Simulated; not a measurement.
Which way does GaAs + YN ⇌ GaN + YAs run?

Plane-wave DFT with scalar-relativistic PAW potentials, cutoff 420 eV, Γ-centred meshes chosen by cell and gap, Gaussian smearing with energies taken to zero width. Every cell was relaxed (cell and atoms) in a run of its own, within the symmetry of its start. Functional: PBEsol.

Total energies hold large constants for each element; a whole number of eV per atom of each element is taken off below, which cancels in a balanced reaction.

| compound | lowest structure computed | structures tried | V (Å³/atom) | gap on mesh (eV) | E (eV per formula unit, common shift removed) |
| --- | --- | --- | --- | --- | --- |
| GaAs | F-43m | 2 | 22.64 | 0.43 | -0.8589 |
| YN | Fm-3m | 2 | 14.32 | 0.08 | -4.2416 |
| GaN | P6_3mc | 2 | 11.37 | 1.88 | -1.8471 |
| YAs | Fm-3m | 1 | 23.74 | 0.00 | -3.2813 |

Work out the reaction energy at 0 K.

ΔE = E(GaN) + E(YAs) − E(GaAs) − E(YN) = -0.028 eV, or -2.7 kJ per mole of reaction (-7.0 meV/atom). The right side is lower: Ga takes N and Y takes As. Pauling's electronegativities (Y 1.22, Ga 1.81; As 2.18, N 3.04) would pair Y with N, the most ionic bond; the result goes the other way, so matching of sizes, lattice energies or covalent bonding outweigh it. The margin is under 15 meV/atom, within the error of the functional, so another functional could turn the sign. All four are computed as solids; where they are solids at ordinary conditions entropy changes little. A lower structure that wasn't tried would shift the value, and mixed crystals may lie lower than either side.

Time and hardware: 4 timed runs behind this (PBEsol cell relaxation; inputs of 2 to 4 atoms) needed 3.4 to 30 s of wall time each, on 1 to 4 threads of various AMD EPYC and Intel Xeon processors (where recorded). Launch command of the longest: `dft run input.yaml --threads 4 --pin off --max-ram 8192MiB --backend cpu --events-out ev --progress --plain --runs-dir out`. Some hosts were shared with other jobs. The program was a development build.
